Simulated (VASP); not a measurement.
**Cr: equation of state with PBEsol**

Crystal: Cr.

```
CELL_PARAMETERS angstrom
-1.48445 1.48445 1.48445
1.48445 -1.48445 1.48445
1.48445 1.48445 -1.48445
ATOMIC_POSITIONS crystal
Cr 0.00000 0.00000 0.00000
```

- Program: VASP 6.6.1
- Task: equation of state
- Functional: PBEsol
- Potentials or basis: VASP PAW PBE potentials, release 64 (Cr_pv)
- Cutoff: 520 eV
- k mesh: 12 × 12 × 12
- Occupations: fermi-dirac, width 0.05 eV
- Spin: collinear spin, ferromagnetic start
- Starting moments: [3.0] μB
- Ladder: free
- Further INCAR settings: ALGO = Normal; EDIFF = 1e-07; NBANDS = 16

```
Equilibrium volume : 11.12 Å³/atom (rough: see the caveat)
Bulk modulus       : 287 GPa (rough)
```

Energy against volume, from the lowest point:
| volume (Å³/atom) | energy (meV/atom) |
| --- | --- |
| 12.299 | 0.00 |
| 12.561 | 40.66 |
| 12.823 | 86.75 |
| 13.084 | 137.59 |
| 13.346 | 192.60 |
| 13.608 | 251.26 |
| 13.870 | 313.09 |

All runs of the series together: 120 s on 1 thread of AMD EPYC 9R45 (Zen 5), with other jobs on the host.

Caveat: the minimum lies near or beyond the end of the volumes run; the PAW data sets were made with another functional, which shifts forces and pressure a little.
